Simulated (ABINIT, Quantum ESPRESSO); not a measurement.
Measured and computed electronic dielectric constant of 11 crystals

Computed electronic dielectric constant beside measured values. The value is the mean of the clamped-ion tensor's diagonal. Brackets give the space group and the cell's volume in Å³ per atom. Spin polarisation and spin-orbit coupling are off unless named.

- PBE: Quantum ESPRESSO (PseudoDojo 0.4.1 SR PBE standard) for KBr, KI, MgO, NaI, SiC, GaAs, PbTe; Quantum ESPRESSO (GBRV 1.5 PBE) for LiF, KCl, NaCl; ABINIT (SG15 NC PBE v1.2) for ZnSe; cutoffs 612 to 1197 eV; k meshes of 216 to 512 points
- LDA: Quantum ESPRESSO (GBRV 1.5 LDA) for LiF, KCl, NaCl, NaI, SiC; Quantum ESPRESSO (PseudoDojo 0.4.1 SR LDA standard) for KBr, KI, MgO, GaAs, PbTe; ABINIT (PseudoDojo NC SR LDA v0.4.1 standard) for ZnSe; cutoffs 612 to 1143 eV; k meshes of 216 to 512 points

| crystal | measured | T (K) | PBE | LDA |
| --- | --- | --- | --- | --- |
| LiF (Fm-3m; 8.17) | 1.93 | - | 2.050 | 2.086 |
| KCl (Fm-3m; 31.15) | 2.19 | 80 | 2.322 | 2.397 |
| NaCl (Fm-3m; 21.81) | 2.34 | 80 | 2.533 | 2.619 |
| KBr (Fm-3m; 35.94) | 2.36 | - | 2.553 | 2.626 |
| KI (Fm-3m; 44.09) | 2.65 | - | 2.875 | 2.948 |
| MgO (Fm-3m; 9.22) | 2.964 | - | 3.179 | 3.199 |
| NaI (Fm-3m; 33.90) | 3.01 | - | 3.381 | 3.460 |
| SiC (F-43m; 10.35) | 6.52 | 300 | 6.923 | 6.969 |
| ZnSe (F-43m; 22.76) | 5.9 | - | 7.426 | 7.814 |
| GaAs (F-43m; 22.59) | 10.89 | 300 | 13.832 | 15.019 |
| PbTe (Fm-3m; 33.73) | 32.8 | 300 | 28.350 | 30.479 |
| mean error (%) |  |  | +9.3 | +13.2 |
| mean absolute error (%) |  |  | 11.8 | 14.5 |

Measured values are compiled from printed reference works, often rounded. A dash under T means that the source gives none.

Mean absolute errors: PBE 11.8, LDA 14.5 %; mean signed errors: PBE +9.3, LDA +13.2 %. The worst miss is LDA on GaAs (+37.9 %). PBE: where the gap is too small the electrons are too polarisable (the value errs the other way in PbTe). LDA: too small a gap makes the electrons too polarisable (the value errs the other way in PbTe). The runs are for a static lattice, while the measurements hold temperature and zero-point motion. Crystals with small gaps need finer meshes and spin-orbit coupling for this value. Values hold for the database cell as given, which isn't always the measured one. LDA stands for any of its common fits to the electron gas. Columns can differ in potentials, cutoffs, meshes and task within a row, which adds scatter of its own. The rows come from several programs.

Timing: PBE phonon run in Quantum ESPRESSO (3 runs), 56 s to 27 min each on one thread; LDA phonon run in Quantum ESPRESSO (2 runs), 16 to 18 min each on one thread. Each time covers all that its run computed. The hosts were shared with other jobs. The version of Quantum ESPRESSO was 7.5.
